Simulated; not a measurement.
# MnAu: spin spirals

Aim: the energy of flat spin spirals in MnAu along Γ to M, by the generalised Bloch theorem, without spin-orbit coupling. Methods of the runs shown: PAW.

Method: DFT, PBE, PAW with the program's default frozen-core files, scalar-relativistic.

**1. The system as given**

It takes space group Pm-3m (No. 221, cubic). Conventional cell: a = 3.208 Å, b = 3.208 Å, c = 3.208 Å, α = 90.00°, β = 90.00°, γ = 90.00°. Around Mn (site symmetry m-3m) lie 8 Au at 2.78 Å. Au (site symmetry m-3m) has 8 Mn at 2.78 Å as nearest neighbours.

Structure file:

```xyz
2
Lattice="3.2078 0.0000 0.0000 0.0000 3.2078 0.0000 0.0000 0.0000 3.2078" Properties=species:S:1:pos:R:3 pbc="T T T"
Mn    1.6039    1.6039    1.6039
Au    0.0000    0.0000    0.0000
```

Atoms are numbered in the order of the input: Mn1, Au2.

**2. Free moments from the typed start, PAW**

Input file input.yaml:

```yaml
crystal:
  lattice:
    - [3.20775807, 0.0, 0.0]
    - [0.0, 3.20775807, 0.0]
    - [0.0, 0.0, 3.20775807]
  atoms:
    - { symbol: Mn, position: [0.5, 0.5, 0.5], spin: 4.0 }
    - { symbol: Au, position: [0.0, 0.0, 0.0] }
magnetization:
  spin_polarized: true
kpoints:
  mp_grid: { grid: [8, 8, 8] }
scf:
  occupations: { method: fermi_dirac, width: 0.03 }
  lower_state_search: "off"
hamiltonian:
  xc: pbe
  pseudopotentials: { kind: paw }
output:
  forces: true
  stress: true
  eigenvalues: true
```

On the command line:

```
dft run input.yaml --threads 2 --pin off --max-ram 4096MiB --backend cpu --events-out ev --progress --plain --runs-dir out
```

The log of the run, cut to the lines that bear on the results:

```text
[...]
Pseudopotentials: kind: paw
Pseudopotential: Mn, paw, valence charge 15, recommended cutoff 420 eV (normal)
Pseudopotential: Au, paw, valence charge 19, recommended cutoff 420 eV (normal)
Functional definition: PBE
[...]
Crystal: 2 atoms, lattice volume = 33.007 Å³
Basis set: ecut = 420 eV, 619 PW (Γ), exchange–correlation on 48×48×48 points (8 copies of the dense FFT grid, shifted against one another)
Bands: 23, of which v1, the nominal top of the filled ones, is band 17 counted from 1 (16 counted from 0)
Symmetry: 48 space group operations
Space group: Pm-3m (ITA 221), of the structure as read, at distance tolerance 3.2e-5 Å
Magnetic group: BNS 221.92 (UNI 1594), of the structure as read, at distance tolerance 3.2e-5 Å
k-points: 35 of 512
[...]
Starting moments: Σ|m| = 4 μB on 1 of 2 sites
[...]
SCF iter   1: F=—  HF=-17067.942960 eV  |F-HF|=—  |Δ(HF+E_count)|=         —  Δρ=5.74e-1 (↑2.40e-1 ↓5.74e-1)  dr2=2.77e2  dr2_m=1.30e1  M=0.565 μB ∫|m|=0.572 μB  β_m=0.30  ethr=3.10e-3  ⟨swp⟩=4.9  Hψ=6086  notcnv=0
[...]
spin-set hold released at iteration 4 (the charge has settled, or the pull on large starting moments outlasts its swing): the magnetisation degrees of freedom join the quasi-Newton model from the next iteration; the mixer history was flushed
[...]
SCF iter  12: F=-17048.157968 eV  HF=-17048.157968 eV  |F-HF|=1.76e-8  |Δ(HF+E_count)|=   4.77e-9  Δρ=6.30e-6 (↑4.74e-6 ↓6.30e-6)  dr2=2.71e-8  dr2_m=2.60e-9  M=4.056 μB ∫|m|=4.225 μB  ethr=2.94e-10  ⟨swp⟩=6.2  Hψ=6810  notcnv=0
the search or the solves at the SCF's close seem to have found levels that the self-consistency loop had missed (the run counts 1). By its estimate they hold under 1e-12 electrons; where the run keeps them, the occupations were computed again with them
[...]
SCF converged after 12 iterations
Magnetization: 4.0558 μB (19.0279 up, 14.9721 down)
Absolute magnetization: 4.2262 μB (∫|ρ↑−ρ↓|, with the PAW one-centre terms)
Spin contamination: 0.1349 ħ² per cell (⟨S²⟩ above its minimum at these occupations)
Per-site moments (μB) at R_I (Å): [(3.895748987162857, 1.1459249908484985), (0.08156935223424291, 1.1459249908484985)]
Free energy (F): -17048.157968 eV
[...]
E sigma→0 (E₀):  -17048.155716 eV
Entropy (-TS):   -0.004504 eV (-2.252 meV/atom)
Fermi energy:    17.467615 eV
[...]
--- Forces (eV/Å), atoms counted from 1 ---
  atom   1  Mn     0.00000000    -0.00000000     0.00000000
  atom   2  Au    -0.00000000     0.00000000     0.00000000
[...]
--- Stress (GPa, compression-positive) ---
        0.589010      -0.000000       0.000000
       -0.000000       0.589010       0.000000
        0.000000       0.000000       0.589010
  P = ⅓ Tr σ = 0.5890 GPa (5.890 kbar)
--- Band table (eV; the first three rows and the last of 70) ---
  k-point 0 ↑: bands = ["-88.5488", "-63.9472", "-39.9641", "-39.9641", "-39.9641", "-32.6806", "-32.6806", "-32.6806", "8.1986", "11.1744", "11.1744", "13.1122", "13.1122", "13.1122", "15.0608", "15.0608", "15.9617", "15.9617", "15.9617", "23.6315", "23.6315", "23.6315", "28.9290"]
[...]
```

Wall time 2.9 s (2 threads of Arm Neoverse V1, shared host); peak memory 0.31 GiB.

Result: total moment 4.06 μB; site moments Mn1 3.90, Au2 0.08 μB; pressure 0.59 GPa; no gap.

**3. Spiral at q = 0, PAW**

Input file input.yaml:

```yaml
crystal:
  lattice:
    - [3.20775807, 0.0, 0.0]
    - [0.0, 3.20775807, 0.0]
    - [0.0, 0.0, 3.20775807]
  atoms:
    - { symbol: Mn, position: [0.5, 0.5, 0.5], spin: 3.9, spin_axis: [1.0, 0.0, 0.0] }
    - { symbol: Au, position: [0.0, 0.0, 0.0] }
magnetization:
  noncollinear: true
  spin_spiral: { q: [0.0, 0.0, 0.0] }
kpoints:
  mp_grid: { grid: [8, 8, 8] }
scf:
  occupations: { method: fermi_dirac, width: 0.03 }
  lower_state_search: "off"
hamiltonian:
  xc: pbe
  pseudopotentials: { kind: paw }
output:
  eigenvalues: false
```

On the command line:

```
dft run input.yaml --threads 2 --pin off --max-ram 4096MiB --backend cpu --events-out ev --progress --plain --runs-dir out
```

The log of the run, cut to the lines that bear on the results:

```text
settings of this run that can trade accuracy for cost: output.eigenvalues: false. Do not mix this run's numbers with those of runs without the same settings; the input reference describes each key
[...]
[... 4 set-up lines as earlier in the session ...]
[...]
Crystal: 2 atoms, lattice volume = 33.007 Å³
Basis set: ecut = 420 eV, 619 PW (Γ)
Bands: 42, of which v1, the nominal top of the filled ones, is band 34 counted from 1 (33 counted from 0)
[... 1 set-up line as earlier in the session ...]
k-points: 35 of 512
Spin spiral: q = (0, 0, 0) of the reciprocal vectors; moments are told in the frame that turns with it, a site's in that at the site
[...]
Starting moments: Σ|m| = 3.9 μB on 1 of 2 sites
[...]
SCF iter  14: F=-17048.157967 eV  HF=-17048.157967 eV  |F-HF|=2.18e-9  |Δ(HF+E_count)|=   8.03e-8  Δρ=6.41e-6  dr2=1.12e-8  dr2_m=3.11e-9  ethr=4.73e-11  |M|=4.06e0 ∫|m|=4.22e0 μB  |m|>n=0.0e0 m-floor=0.0e0 τ_xc=1.0e-8 mc-row=0.0e0  ⟨swp⟩=1.1  Hψ=4170  notcnv=0
[...]
SCF converged after 14 iterations
Magnetization: |M| = 4.0557 μB,  M = (+4.0557, +0.0000, +0.0000) μB
Absolute magnetization: 4.2262 μB (∫|m|, with the PAW one-centre terms)
  site 0: m = (+3.8957, +0.0000, +0.0000) μB, |m| = 3.8957 μB  (R = 1.15 Å)
  site 1: m = (+0.0816, +0.0000, +0.0000) μB, |m| = 0.0816 μB  (R = 1.15 Å)
Free energy (F): -17048.157967 eV
[...]
E sigma→0 (E₀):  -17048.155715 eV
Entropy (-TS):   -0.004503 eV (-2.252 meV/atom)
Fermi energy:    17.467602 eV
[...]
settings of this run that can trade accuracy for cost: output.eigenvalues: false. Do not mix this run's numbers with those of runs without the same settings; the input reference describes each key
```

Wall time 15 s (2 threads of Arm Neoverse V1, shared host); peak memory 0.38 GiB.

In short: moment of the cell in the turning frame 4.06 μB; moments (x, y, z) Mn1 (3.90, 0.00, 0.00), Au2 (0.08, 0.00, 0.00) μB.

**4. Spiral at 0.1 of the way from Γ to M, PAW**

input.yaml: that of step 3 with these lines changed.

```diff
@@ -10,3 +10,3 @@
   noncollinear: true
-  spin_spiral: { q: [0.0, 0.0, 0.0] }
+  spin_spiral: { q: [0.05, 0.05, 0.0] }
 kpoints:
```

On the command line:

```
dft run input.yaml --threads 2 --pin off --max-ram 4096MiB --backend cpu --events-out ev --progress --plain --runs-dir out
```

The log of the run, cut to the lines that bear on the results:

```text
settings of this run that can trade accuracy for cost: output.eigenvalues: false. Do not mix this run's numbers with those of runs without the same settings; the input reference describes each key
[...]
[... 4 set-up lines as earlier in the session ...]
[...]
Crystal: 2 atoms, lattice volume = 33.007 Å³
Basis set: ecut = 420 eV, 619 PW (Γ)
Bands: 42, of which v1, the nominal top of the filled ones, is band 34 counted from 1 (33 counted from 0)
Symmetry: 4 space group operations
k-points: 105 of 512
Spin spiral: q = (0.05, 0.05, 0) of the reciprocal vectors; moments are told in the frame that turns with it, a site's in that at the site
[...]
Starting moments: Σ|m| = 3.9 μB on 1 of 2 sites
[...]
SCF iter  14: F=-17048.164616 eV  HF=-17048.164616 eV  |F-HF|=4.01e-9  |Δ(HF+E_count)|=   9.11e-8  Δρ=1.30e-5  dr2=1.83e-9  dr2_m=1.28e-8  ethr=1.87e-10  |M|=4.04e0 ∫|m|=4.23e0 μB  |m|>n=0.0e0 m-floor=0.0e0 τ_xc=1.0e-2 mc-row=0.0e0  ⟨swp⟩=2.9  Hψ=9619  notcnv=0
[...]
SCF converged after 14 iterations
Magnetization: |M| = 4.0405 μB,  M = (+4.0405, -0.0000, +0.0000) μB
Absolute magnetization: 4.2306 μB (∫|m|, with the PAW one-centre terms)
  site 0: m = (+3.8963, -0.0000, +0.0000) μB, |m| = 3.8963 μB  (R = 1.15 Å)
  site 1: m = (+0.0772, -0.0000, +0.0000) μB, |m| = 0.0772 μB  (R = 1.15 Å)
Free energy (F): -17048.164616 eV
[...]
E sigma→0 (E₀):  -17048.162738 eV
Entropy (-TS):   -0.003754 eV (-1.877 meV/atom)
Fermi energy:    17.462265 eV
[...]
settings of this run that can trade accuracy for cost: output.eigenvalues: false. Do not mix this run's numbers with those of runs without the same settings; the input reference describes each key
```

Run time: 38 s. Hardware: 2 threads of Arm Neoverse V1, shared host; peak memory 0.51 GiB.

Read from it: moment of the cell in the turning frame 4.04 μB; moments (x, y, z) Mn1 (3.90, 0.00, 0.00), Au2 (0.08, 0.00, 0.00) μB.

**5. Spiral at 0.2 of the way from Γ to M, PAW**

input.yaml: that of step 4 with these lines changed.

```diff
@@ -10,3 +10,3 @@
   noncollinear: true
-  spin_spiral: { q: [0.05, 0.05, 0.0] }
+  spin_spiral: { q: [0.1, 0.1, 0.0] }
 kpoints:
```

On the command line:

```
dft run input.yaml --threads 2 --pin off --max-ram 4096MiB --backend cpu --events-out ev --progress --plain --runs-dir out
```

The log of the run, cut to the lines that bear on the results:

```text
settings of this run that can trade accuracy for cost: output.eigenvalues: false. Do not mix this run's numbers with those of runs without the same settings; the input reference describes each key
[...]
[... 4 set-up lines as earlier in the session ...]
[...]
Crystal: 2 atoms, lattice volume = 33.007 Å³
Basis set: ecut = 420 eV, 619 PW (Γ)
Bands: 42, of which v1, the nominal top of the filled ones, is band 34 counted from 1 (33 counted from 0)
[... 1 set-up line as earlier in the session ...]
k-points: 105 of 512
Spin spiral: q = (0.1, 0.1, 0) of the reciprocal vectors; moments are told in the frame that turns with it, a site's in that at the site
[...]
Starting moments: Σ|m| = 3.9 μB on 1 of 2 sites
[...]
SCF iter  14: F=-17048.180203 eV  HF=-17048.180203 eV  |F-HF|=4.49e-9  |Δ(HF+E_count)|=   1.04e-7  Δρ=8.80e-6  dr2=7.41e-9  dr2_m=5.96e-9  ethr=1.96e-10  |M|=4.06e0 ∫|m|=4.26e0 μB  |m|>n=0.0e0 m-floor=0.0e0 τ_xc=1.8e-2 mc-row=0.0e0  ⟨swp⟩=3.0  Hψ=11232  notcnv=0
[...]
SCF converged after 14 iterations
Magnetization: |M| = 4.0592 μB,  M = (+4.0592, +0.0000, +0.0000) μB
Absolute magnetization: 4.2659 μB (∫|m|, with the PAW one-centre terms)
  site 0: m = (+3.9244, +0.0000, +0.0000) μB, |m| = 3.9244 μB  (R = 1.15 Å)
  site 1: m = (+0.0790, +0.0000, +0.0000) μB, |m| = 0.0790 μB  (R = 1.15 Å)
Free energy (F): -17048.180203 eV
[...]
E sigma→0 (E₀):  -17048.178796 eV
Entropy (-TS):   -0.002814 eV (-1.407 meV/atom)
Fermi energy:    17.473339 eV
[...]
settings of this run that can trade accuracy for cost: output.eigenvalues: false. Do not mix this run's numbers with those of runs without the same settings; the input reference describes each key
```

Run time: 39 s. Hardware: 2 threads of Arm Neoverse V1, shared host; peak memory 0.51 GiB.

Read from it: moment of the cell in the turning frame 4.06 μB; moments (x, y, z) Mn1 (3.92, 0.00, 0.00), Au2 (0.08, 0.00, 0.00) μB.

**6. Spiral at 0.4 of the way from Γ to M, PAW**

input.yaml: that of step 5 with these lines changed.

```diff
@@ -10,3 +10,3 @@
   noncollinear: true
-  spin_spiral: { q: [0.1, 0.1, 0.0] }
+  spin_spiral: { q: [0.2, 0.2, 0.0] }
 kpoints:
```

On the command line:

```
dft run input.yaml --threads 2 --pin off --max-ram 4096MiB --backend cpu --events-out ev --progress --plain --runs-dir out
```

The log of the run, cut to the lines that bear on the results:

```text
settings of this run that can trade accuracy for cost: output.eigenvalues: false. Do not mix this run's numbers with those of runs without the same settings; the input reference describes each key
[...]
[... 4 set-up lines as earlier in the session ...]
[...]
Crystal: 2 atoms, lattice volume = 33.007 Å³
Basis set: ecut = 420 eV, 619 PW (Γ)
Bands: 42, of which v1, the nominal top of the filled ones, is band 34 counted from 1 (33 counted from 0)
[... 1 set-up line as earlier in the session ...]
k-points: 105 of 512
Spin spiral: q = (0.2, 0.2, 0) of the reciprocal vectors; moments are told in the frame that turns with it, a site's in that at the site
[...]
Starting moments: Σ|m| = 3.9 μB on 1 of 2 sites
[...]
SCF converged after 15 iterations
an eigenvalue changed by more than its tolerance at an iteration that met the thresholds in force, so the SCF went on 1 time: the last check found none over its tolerance
Magnetization: |M| = 3.9832 μB,  M = (+3.9832, +0.0000, +0.0000) μB
Absolute magnetization: 4.2669 μB (∫|m|, with the PAW one-centre terms)
  site 0: m = (+3.9382, +0.0000, +0.0000) μB, |m| = 3.9382 μB  (R = 1.15 Å)
  site 1: m = (+0.0551, +0.0000, +0.0000) μB, |m| = 0.0551 μB  (R = 1.15 Å)
Free energy (F): -17048.191284 eV
[...]
E sigma→0 (E₀):  -17048.189850 eV
Entropy (-TS):   -0.002869 eV (-1.434 meV/atom)
Fermi energy:    17.490265 eV
[...]
settings of this run that can trade accuracy for cost: output.eigenvalues: false. Do not mix this run's numbers with those of runs without the same settings; the input reference describes each key
```

It took 45 s on 2 threads of Arm Neoverse V1, shared host; peak memory 0.52 GiB.

In short: moment of the cell in the turning frame 3.98 μB; moments (x, y, z) Mn1 (3.94, 0.00, 0.00), Au2 (0.06, 0.00, 0.00) μB.

**7. Spiral at 0.6 of the way from Γ to M, PAW**

input.yaml: that of step 6 with these lines changed.

```diff
@@ -10,3 +10,3 @@
   noncollinear: true
-  spin_spiral: { q: [0.2, 0.2, 0.0] }
+  spin_spiral: { q: [0.3, 0.3, 0.0] }
 kpoints:
```

On the command line:

```
dft run input.yaml --threads 2 --pin off --max-ram 4096MiB --backend cpu --events-out ev --progress --plain --runs-dir out
```

The log of the run, cut to the lines that bear on the results:

```text
settings of this run that can trade accuracy for cost: output.eigenvalues: false. Do not mix this run's numbers with those of runs without the same settings; the input reference describes each key
[...]
[... 4 set-up lines as earlier in the session ...]
[...]
Crystal: 2 atoms, lattice volume = 33.007 Å³
Basis set: ecut = 420 eV, 619 PW (Γ)
Bands: 42, of which v1, the nominal top of the filled ones, is band 34 counted from 1 (33 counted from 0)
[... 1 set-up line as earlier in the session ...]
k-points: 105 of 512
Spin spiral: q = (0.3, 0.3, 0) of the reciprocal vectors; moments are told in the frame that turns with it, a site's in that at the site
[...]
Starting moments: Σ|m| = 3.9 μB on 1 of 2 sites
[...]
SCF converged after 15 iterations
an eigenvalue changed by more than its tolerance at an iteration that met the thresholds in force, so the SCF went on 1 time: the last check found none over its tolerance
Magnetization: |M| = 3.8216 μB,  M = (+3.8216, +0.0000, +0.0000) μB
Absolute magnetization: 4.2232 μB (∫|m|, with the PAW one-centre terms)
  site 0: m = (+3.9244, +0.0000, +0.0000) μB, |m| = 3.9244 μB  (R = 1.15 Å)
  site 1: m = (+0.0231, +0.0000, +0.0000) μB, |m| = 0.0231 μB  (R = 1.15 Å)
Free energy (F): -17048.179259 eV
[...]
E sigma→0 (E₀):  -17048.177722 eV
Entropy (-TS):   -0.003073 eV (-1.536 meV/atom)
Fermi energy:    17.507626 eV
[...]
settings of this run that can trade accuracy for cost: output.eigenvalues: false. Do not mix this run's numbers with those of runs without the same settings; the input reference describes each key
```

It took 46 s on 2 threads of Arm Neoverse V1, shared host; peak memory 0.52 GiB.

Read from it: moment of the cell in the turning frame 3.82 μB; moments (x, y, z) Mn1 (3.92, 0.00, 0.00) μB.

**8. Spiral at 0.8 of the way from Γ to M, PAW**

input.yaml: that of step 7 with these lines changed.

```diff
@@ -10,3 +10,3 @@
   noncollinear: true
-  spin_spiral: { q: [0.3, 0.3, 0.0] }
+  spin_spiral: { q: [0.4, 0.4, 0.0] }
 kpoints:
```

On the command line:

```
dft run input.yaml --threads 2 --pin off --max-ram 4096MiB --backend cpu --events-out ev --progress --plain --runs-dir out
```

The log of the run, cut to the lines that bear on the results:

```text
settings of this run that can trade accuracy for cost: output.eigenvalues: false. Do not mix this run's numbers with those of runs without the same settings; the input reference describes each key
[...]
[... 4 set-up lines as earlier in the session ...]
[...]
Crystal: 2 atoms, lattice volume = 33.007 Å³
Basis set: ecut = 420 eV, 619 PW (Γ)
Bands: 42, of which v1, the nominal top of the filled ones, is band 34 counted from 1 (33 counted from 0)
[... 1 set-up line as earlier in the session ...]
k-points: 105 of 512
Spin spiral: q = (0.4, 0.4, 0) of the reciprocal vectors; moments are told in the frame that turns with it, a site's in that at the site
[...]
Starting moments: Σ|m| = 3.9 μB on 1 of 2 sites
[...]
SCF iter  14: F=-17048.126016 eV  HF=-17048.126016 eV  |F-HF|=6.41e-8  |Δ(HF+E_count)|=   2.56e-7  Δρ=1.53e-5  dr2=7.03e-8  dr2_m=4.18e-9  ethr=2.94e-10  |M|=3.67e0 ∫|m|=4.19e0 μB  |m|>n=0.0e0 m-floor=0.0e0 τ_xc=3.2e-2 mc-row=0.0e0  ⟨swp⟩=2.6  Hψ=16588  notcnv=0
[...]
SCF converged after 14 iterations
Magnetization: |M| = 3.6665 μB,  M = (+3.6665, +0.0000, +0.0000) μB
Absolute magnetization: 4.1924 μB (∫|m|, with the PAW one-centre terms)
  site 0: m = (+3.9194, +0.0000, +0.0000) μB, |m| = 3.9194 μB  (R = 1.15 Å)
  site 1: m = (+0.0037, -0.0000, +0.0000) μB, |m| = 0.0037 μB  (R = 1.15 Å)
Free energy (F): -17048.126016 eV
[...]
E sigma→0 (E₀):  -17048.124140 eV
Entropy (-TS):   -0.003752 eV (-1.876 meV/atom)
Fermi energy:    17.521336 eV
[...]
settings of this run that can trade accuracy for cost: output.eigenvalues: false. Do not mix this run's numbers with those of runs without the same settings; the input reference describes each key
```

It took 42 s on 2 threads of Arm Neoverse V1, shared host; peak memory 0.52 GiB.

In short: moment of the cell in the turning frame 3.67 μB; moments (x, y, z) Mn1 (3.92, 0.00, 0.00) μB.

**9. Spiral at 1 of the way from Γ to M, PAW**

input.yaml: that of step 8 with these lines changed.

```diff
@@ -10,3 +10,3 @@
   noncollinear: true
-  spin_spiral: { q: [0.4, 0.4, 0.0] }
+  spin_spiral: { q: [0.5, 0.5, 0.0] }
 kpoints:
```

On the command line:

```
dft run input.yaml --threads 2 --pin off --max-ram 4096MiB --backend cpu --events-out ev --progress --plain --runs-dir out
```

The log of the run, cut to the lines that bear on the results:

```text
settings of this run that can trade accuracy for cost: output.eigenvalues: false. Do not mix this run's numbers with those of runs without the same settings; the input reference describes each key
[...]
[... 4 set-up lines as earlier in the session ...]
[...]
Crystal: 2 atoms, lattice volume = 33.007 Å³
Basis set: ecut = 420 eV, 619 PW (Γ)
Bands: 42, of which v1, the nominal top of the filled ones, is band 34 counted from 1 (33 counted from 0)
[... 1 set-up line as earlier in the session ...]
k-points: 105 of 512
Spin spiral: q = (0.5, 0.5, 0) of the reciprocal vectors; moments are told in the frame that turns with it, a site's in that at the site
[...]
Starting moments: Σ|m| = 3.9 μB on 1 of 2 sites
[...]
SCF iter  15: F=-17048.076314 eV  HF=-17048.076314 eV  |F-HF|=3.79e-9  |Δ(HF+E_count)|=   4.33e-8  Δρ=4.59e-6  dr2=5.58e-9  dr2_m=6.58e-10  ethr=2.94e-10  |M|=3.52e0 ∫|m|=4.14e0 μB  |m|>n=0.0e0 m-floor=0.0e0 τ_xc=2.0e-2 mc-row=0.0e0  ⟨swp⟩=2.2  Hψ=15217  notcnv=0
[...]
SCF converged after 15 iterations
Magnetization: |M| = 3.5214 μB,  M = (+3.5214, +0.0000, +0.0000) μB
Absolute magnetization: 4.1415 μB (∫|m|, with the PAW one-centre terms)
  site 0: m = (+3.9136, +0.0000, +0.0000) μB, |m| = 3.9136 μB  (R = 1.15 Å)
  site 1: m = (+0.0000, -0.0000, +0.0000) μB, |m| = 0.0000 μB  (R = 1.15 Å)
Free energy (F): -17048.076314 eV
[...]
E sigma→0 (E₀):  -17048.073923 eV
Entropy (-TS):   -0.004783 eV (-2.392 meV/atom)
Fermi energy:    17.541825 eV
[...]
settings of this run that can trade accuracy for cost: output.eigenvalues: false. Do not mix this run's numbers with those of runs without the same settings; the input reference describes each key
```

Run time: 47 s. Hardware: 2 threads of Arm Neoverse V1, shared host; peak memory 0.53 GiB.

Result: moment of the cell in the turning frame 3.52 μB; moments (x, y, z) Mn1 (3.91, 0.00, 0.00) μB.

(Continued in part 2 of 2.)
